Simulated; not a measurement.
# BaO₂: the gap under pressure

BaO₂, I4/mmm, a = 3.835 Å, c = 6.924 Å. The structure is a Materials Project entry; whether it is the stable form wasn't checked. The program: PBE, PAW, 420 eV, Γ-centred 10×10×10 mesh on 3 atoms, Gaussian smearing 0.02 eV; no spin polarisation. Cell and atoms are relaxed at each pressure, and no other structure is tried, so the rows at high pressure may lie past a change of phase. The gap is sought over the whole zone. The pressures are the targets, met within 0.01 GPa.

```tsv
P (GPa)	gap y (eV)
-3.0	?
0.0	2.313
3.0	2.298
8.0	2.284
15.0	2.257
30.0	2.190
60.0	2.061
```

Task: Fit y = E0 + αP + βP² to the other rows and predict the missing gap.

Result: Least squares on the rows shown. y = 2.3127 − 0.0038077 P − 6.5762×10⁻⁶ P². So α = -3.8 meV/GPa, but the rows at 0 and 3 GPa alone give -5 meV/GPa, so the parabola doesn't give the slope at zero pressure. With a term in P³ added, the coefficient of P becomes -0.003120, 18 % less, which shows how far this figure hangs on the form. At P = -3.0 the fit asked for gives 2.324 eV. The run gave 2.333 eV, so the fit is 0.009 eV too low, 3.3 % of the span of the series, against an rms of 0.002 eV on the fitted rows. The row lies outside the fitted range. With a term in P³ added, a fit to the same known rows predicts 2.320 eV, further off still.

Spin-orbit coupling is left out, which matters for the bands of heavy elements. The mesh isn't the same in all rows (10×10×10, 12×12×12). Semilocal functionals give gaps under the measured ones; changes of the gap mostly carry over better.

Run times: 14 of the runs behind this (inputs of 3 atoms) took 3.9 to 28 s of wall time each (median 11 s), on one thread (processor not recorded). Among them: PBE cell relaxation, 20 s. The program was a development build.
